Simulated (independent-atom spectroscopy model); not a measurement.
Microprobe k-ratios of BaAgBi

Material: BaAgBi, density 7.815 g/cm³ (from a cell in the Crystallography Open Database). Simulated microprobe data: single-scattering Monte Carlo (8000 tracks, Dirac elastic cross sections, Joy-Luo stopping), k-ratios against notional pure-element standards, absorption on the way out, no fluorescence or Coster-Kronig feeding. H to Be give no line.

Input settings:

```yaml
task: "epma"
elements: ["Ba", "Ag", "Bi"]
counts: [1, 1, 1]
density: 7.815   # g/cm^3
beam_energy: 10.0   # keV
take_off_angle: 40   # deg
```

Beam 10 keV at normal incidence, take-off angle 40°.

```
 line  mass share (%)  k-ratio  k / mass fraction  escaping fraction  mean depth (nm)
Ba Lα            30.2    0.292               0.97               0.92               90
Ag Lα            23.7    0.237               1.00               0.85              110
Bi Mα            46.0    0.419               0.91               0.87              110
```

Run: 0.43 s of CPU time on 1 thread of Intel(R) Xeon(R) Processor @ 2.60GHz (shared host), peak memory 0.87 GiB. The time includes the standards where they had not yet been cached.
